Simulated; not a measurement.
Crystal: CaF2.

```xyz
3
Lattice="3.7496 0.0000 0.0000 0.0000 3.7496 0.0000 0.0000 0.0000 3.0229" Properties=species:S:1:pos:R:3 pbc="T T T"
Ca    0.0000    0.0000    1.5114
F     1.8748    0.0000    0.0000
F     0.0000    1.8748    0.0000
```

The cell comes from a database or a generator and needn't be the stable form of this composition.

Base run:

- Program: an electronic-structure code
- Functional: RPBE
- Potentials or basis: built-in PAW
- Cutoff: 420 eV (not typed: the program's choice for these potentials)
- k mesh: 7 × 7 × 9
- Occupations: fermi-dirac, width 0.05 eV
- Spin: no spin polarisation

Its results: band gap on the k mesh 5.37 eV, indirect (least direct gap 5.90 eV); pressure 3.7 GPa.

Problem. The run is repeated on the same cell with these changes: functional from RPBE to revPBE. What comes out?

Solution. Band gap on the k mesh 5.35 eV, indirect (least direct gap 5.88 eV); pressure 2.8 GPa.

Caveats: the k mesh misses the band edges, so the gap on the mesh is wider than the one along the path; the PAW data sets come from PBE, with cores solved anew for the run's functional, which leaves a small shift of forces and pressure.

Wall times with 3 atoms in the input: revPBE band structure, 7 s; RPBE band structure, 8.4 s. They ran on 2 threads of AMD EPYC (Zen 3). This isn't a like-for-like benchmark. The hosts were shared with other jobs. The program was a development build.
